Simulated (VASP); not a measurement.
The system is TiAu.

```xyz
2
Lattice="2.9865 0.0000 0.0000 -1.4932 2.5864 0.0000 0.0000 0.0000 4.5540" Properties=species:S:1:pos:R:3 pbc="T T T"
Au    0.0000    1.7242    2.2770
Ti    0.0000    0.0000    0.0000
```

Measurements of this composition are mostly on another form, of space group No. 51.

```yaml
Program: VASP 6.6.1
Task: single point
Functional: PBEsol
Potentials_or_basis: VASP PAW PBE potentials, release 64 (Au, Ti_sv)
Cutoff: 520 eV
k_mesh: 10 × 10 × 6
Occupations: fermi-dirac, width 0.05 eV
Spin: no spin polarisation
```

On this cell: pressure -7.4 GPa; largest force under 0.003 eV/Å; band gap on the k mesh none (metal or under the smearing width).

The same run follows on a disturbed copy (atoms moved at random, drawn with an rms of 0.05 Å):

```
Au Ti
1.0
     2.98648    0.00000    0.00000
    -1.49324    2.58636    0.00000
     0.00000    0.00000    4.55402
Au Ti
1 1
Direct
  0.32064 0.65722 0.50385
  0.01452 0.01342 0.99395
```

Task: What changes?

Result: The energy (extrapolated to zero smearing) moves by +5.7 meV/atom; pressure -7.2 GPa; largest force 0.276 eV/Å; band gap on the k mesh none (metal or under the smearing width).

Forces on the atoms (eV/Å):
```
Au   0.091  0.128 -0.227
Ti  -0.091 -0.128  0.227
```

Stress tensor (GPa, compression positive):
```
-7.80 -0.63 -0.07
-0.63 -6.29 -0.12
-0.07 -0.12 -7.50
```

Caveats: the PAW data sets were made with another functional, which shifts forces and pressure a little.

Of two timed runs behind this (PBEsol single point; inputs of 2 atoms), the shorter needed 50 s of wall time and the longer 4 min, on one MPI rank of AMD EPYC 7R43 (Zen 3). Launch command: `mpirun -np 1 vasp_std > vasp.out`. The hosts were shared with other jobs, which can slow a run.
